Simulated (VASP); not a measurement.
# TiNi (Pm-3m) in VASP: notebook, part 2 of 2

VASP 6.6.1. The steps go on from the part before.

## (3) Single point, PBE, collinear spin, ferromagnetic start

The input, run.py:

```python
from ase.calculators.vasp import Vasp
from ase.dft.bandgap import bandgap
from ase.spacegroup import crystal

atoms = crystal(
    ['Ni', 'Ti'],
    basis=[[0.0, 0.0, 0.0], [0.5, 0.5, 0.5]],
    spacegroup=221,
    setting=1,
    cellpar=[2.98806613, 2.98806613, 2.98806613, 90.0, 90.0, 90.0],
    primitive_cell=True,
)
atoms.set_initial_magnetic_moments([1.0, 1.0])
calc = Vasp(
    directory='calc',
    xc='pbe',
    pp='PBE',
    setups='recommended',
    prec='Accurate',
    encut=520,
    ediff=1e-06,
    ismear=0,
    sigma=0.05,
    lreal=False,
    lasph=True,
    nelm=100,
    algo='Fast',
    isif=2,
    lwave=False,
    lcharg=True,
    ispin=2,
    lorbit=11,
    lmaxmix=4,
    lelf=True,
    lvhar=True,
    kpts=[9, 9, 9],
    gamma=True,
    nbands=22,
)
atoms.calc = calc

print('energy (eV):', atoms.get_potential_energy())
print('free energy (eV):', atoms.get_potential_energy(force_consistent=True))
print('forces (eV/A):')
print(atoms.get_forces())
print('stress (eV/A^3, Voigt):', atoms.get_stress())
print('Fermi level (eV):', calc.get_fermi_level())
print('moment (muB):', atoms.get_magnetic_moment())
print('site moments (muB):', atoms.get_magnetic_moments())
gap, top, bottom = bandgap(calc)
print('band gap (eV):', gap, 'from (spin, k, band)', top, 'to', bottom)
```

Potentials or basis: VASP PAW PBE potentials, release 64 (Ni, Ti_sv).

Command:

```sh
python run.py
```

Run time: 79 s. Hardware: 1 thread of AMD EPYC 7R13 (Zen 3), shared host; peak memory 0.14 GiB.

The run converged. Its results:

* Free energy: -14.0040 eV
* Pressure: 3.4 GPa
* Band gap on the k mesh: none (metal or under the smearing width)
* Net moment: 0.25 μB per cell
* Site moments: Ni +0.10; Ti +0.11 μB
* Valence electrons inside the program's atomic spheres: Ni 9.38; Ti 10.27

Levels at points of the mesh, in eV from the Fermi level:
Spin up:
```csv
k point,band 8,band 9,band 10,band 11,band 12,band 13,band 14,band 15
"(0.00, 0.00, 0.00)",-2.05,-2.05,-2.05,0.36,0.36,2.53,2.53,2.53
```
Spin down:
| k point | band 7 | band 8 | band 9 | band 10 | band 11 | band 12 | band 13 | band 14 |
| --- | --- | --- | --- | --- | --- | --- | --- | --- |
| (0.00, 0.00, 0.00) | -3.85 | -1.99 | -1.99 | -1.99 | 0.50 | 0.50 | 2.63 | 2.63 |

## (4) Single point, PBE+U

The input, INCAR:

```
SYSTEM = TiNi
ALGO = Normal
EDIFF = 1E-6
ENCUT = 520
GGA = PE
ISIF = 2
ISMEAR = -1
LASPH = .True.
LCHARG = .False.
LDAU = .True.
LDAUJ = 0 0
LDAUL = 2 2
LDAUPRINT = 1
LDAUTYPE = 2
LDAUU = 4 6
LMAXMIX = 4
LREAL = .False.
LWAVE = .False.
NBANDS = 18
NELM = 100
PREC = Accurate
SIGMA = 0.05
```

The input, KPOINTS:

```
k-points
0
Gamma
  7 7 7
  0 0 0
```

The input, POSCAR:

```
TiNi
1.0
    2.9880661300      0.0000000000      0.0000000000
    0.0000000000      2.9880661300      0.0000000000
    0.0000000000      0.0000000000      2.9880661300
Ni Ti
1 1
Direct
    0.0000000000      0.0000000000      0.0000000000
    0.5000000000      0.5000000000      0.5000000000
```

Potentials or basis: VASP PAW PBE potentials, release 64 (Ni, Ti_sv).

Command:

```sh
cat potpaw_PBE.64/Ni/POTCAR potpaw_PBE.64/Ti_sv/POTCAR > POTCAR
mpirun -np 1 vasp_std > vasp.out
```

OUTCAR:

```text
SYSTEM = TiNi
   EDIFF = 1E-6
   ENCUT = 520
   GGA = PE
   ISIF = 2
   ISMEAR = -1
   LASPH = .True.
   LREAL = .False.
   NELM = 100
   PREC = Accurate

 ion  position               nearest neighbor table
   1  0.000  0.000  0.000-   2 2.59   2 2.59   2 2.59   2 2.59   2 2.59   2 2.59   2 2.59   2 2.59

   2  0.500  0.500  0.500-   1 2.59   1 2.59   1 2.59   1 2.59   1 2.59   1 2.59   1 2.59   1 2.59

  LATTYP: Found a simple cubic cell.
 ALAT       =     2.9880661300

  Lattice vectors:

[... 671 lines left out ...]
------------------------ aborting loop because EDIFF is reached ----------------------------------------

  FORCE on cell =-STRESS in cart. coord.  units (eV):
  Direction    XX          YY          ZZ          XY          YZ          ZX
  --------------------------------------------------------------------------------------
  -------------------------------------------------------------------------------------
  Total        1.6938362      1.6938362      1.6938362     -0.0000000      0.0000000      0.0000000
  in kB      101.7211771    101.7211771    101.7211771     -0.0000000      0.0000000      0.0000000
  external PRESSURE =     101.7211771 kB  Pullay stress =       0.0000000 kB

 VOLUME and BASIS-vectors are now :
 -----------------------------------------------------------------------------
  energy-cutoff  :      520.00
  volume of cell :       26.68
      direct lattice vectors                 reciprocal lattice vectors
     2.988066130  0.000000000  0.000000000     0.334664615  0.000000000  0.000000000
     0.000000000  2.988066130  0.000000000     0.000000000  0.334664615  0.000000000
     0.000000000  0.000000000  2.988066130     0.000000000  0.000000000  0.334664615

 POSITION                                       TOTAL-FORCE (eV/Angst)
 -----------------------------------------------------------------------------------
      0.00000      0.00000      0.00000         0.000000      0.000000      0.000000
      1.49403      1.49403      1.49403         0.000000      0.000000      0.000000
 -----------------------------------------------------------------------------------
    total drift:                                0.000000      0.000000     -0.000000

  FREE ENERGIE OF THE ION-ELECTRON SYSTEM (eV)
  ---------------------------------------------------
  free  energy   TOTEN  =        -7.1763905890 eV

  energy  without entropy=       -7.1575643728  energy(sigma->0) =       -7.16697748
```

OSZICAR:

```text
N       E                     dE             d eps       ncg     rms          rms(c)
DAV:   1     0.176462095788E+03    0.17646E+03   -0.10943E+04   720   0.160E+03
DAV:   2     0.473716819275E+01   -0.17172E+03   -0.16770E+03   738   0.357E+02
DAV:   3    -0.100451892221E+02   -0.14782E+02   -0.14583E+02  1116   0.104E+02
DAV:   4    -0.106167701553E+02   -0.57158E+00   -0.56622E+00   878   0.170E+01
DAV:   5    -0.106343896576E+02   -0.17620E-01   -0.17616E-01   836   0.271E+00    0.117E+01
DAV:   6    -0.831439794638E+01    0.23200E+01   -0.14266E+01   906   0.443E+01    0.133E+01
DAV:   7    -0.810836931120E+01    0.20603E+00   -0.17735E+01   826   0.573E+01    0.781E+00
DAV:   8    -0.715777777911E+01    0.95059E+00   -0.22292E+00   886   0.234E+01    0.174E+00
DAV:   9    -0.717445985430E+01   -0.16682E-01   -0.24565E-01  1036   0.549E+00    0.152E+00
DAV:  10    -0.717240219959E+01    0.20577E-02   -0.78841E-02   972   0.432E+00    0.237E-01
DAV:  11    -0.717403886404E+01   -0.16367E-02   -0.64777E-03  1092   0.103E+00    0.199E-01
DAV:  12    -0.717614386700E+01   -0.21050E-02   -0.48636E-03   986   0.877E-01    0.215E-01
DAV:  13    -0.717617756034E+01   -0.33693E-04   -0.15590E-03   952   0.370E-01    0.105E-01
DAV:  14    -0.717638348400E+01   -0.20592E-03   -0.14493E-03   940   0.266E-01    0.295E-02
DAV:  15    -0.717638966826E+01   -0.61843E-05   -0.62234E-05   810   0.681E-02    0.176E-02
DAV:  16    -0.717638985557E+01   -0.18731E-06   -0.22176E-05   956   0.374E-02    0.365E-03
DAV:  17    -0.717639058898E+01   -0.73341E-06   -0.11934E-06   478   0.133E-02
   1 F= -.71763906E+01 E0= -.71669775E+01  d E =-.188262E-01
```

stdout:

```text
POSCAR found type information on POSCAR NiTi
 POSCAR found :  2 types and       2 ions
 scaLAPACK will be used
 LDA part: xc-table for (Slater+PW92), standard interpolation
 POSCAR, INCAR and KPOINTS ok, starting setup
 FFT: planning ... GRIDC
 FFT: planning ... GRID_SOFT
 FFT: planning ... GRID
 WAVECAR not read
 entering main loop
```

It used 7 s of CPU time on 1 thread of Intel(R) Xeon(R) Platinum 8488C (Sapphire Rapids) (shared host), which was overloaded at the time.

What came out:

```yaml
Free_energy: -7.1764 eV
Pressure: 10.2 GPa
Band_gap_on_the_k_mesh: none (metal or under the smearing width)
```

Eigenvalues of the final occupation matrices:
| site | spin | trace | eigenvalues |
| --- | --- | --- | --- |
| site 1 d | 1 | 4.30 | 0.86 0.86 0.86 0.86 0.86 |
| site 1 d | 2 | 4.30 | 0.86 0.86 0.86 0.86 0.86 |
| site 2 d | 1 | 0.79 | 0.09 0.09 0.20 0.20 0.20 |
| site 2 d | 2 | 0.79 | 0.09 0.09 0.20 0.20 0.20 |

Caveat: U without spin polarisation on a metal has little footing; the U is typed as a test and isn't derived for this compound. Spin polarisation is off, so any magnetic state and its effect on volume and gap are missing.

## (5) Overview

```csv
level,potentials or basis,spin,U,k mesh,smearing,gap on the mesh (eV),pressure (GPa),moment (μB)
PBE,"VASP PAW PBE potentials, release 64 (Ni_pv, Ti_pv)","collinear, ferromagnetic start",-,9 × 9 × 9,gaussian 0.02 eV,none,2.8,0.35
PBE,"VASP PAW PBE potentials, release 64 (Ni, Ti_sv)","collinear, ferromagnetic start",-,9 × 9 × 9,gaussian 0.05 eV,none,3.4,0.25
PBE+U,"VASP PAW PBE potentials, release 64 (Ni, Ti_sv)",off,"Ni d U = 4 eV, Ti d U = 6 eV",7 × 7 × 7,fermi-dirac 0.05 eV,none,10.2,-
```

Alike in all rows: task single point; cell as given; cutoff (eV) 520.

Caveats: U without spin polarisation on a metal has little footing (some runs); the U is typed as a test and isn't derived for this compound (some runs).

Absolute energies hang on the potentials; compare differences alone.
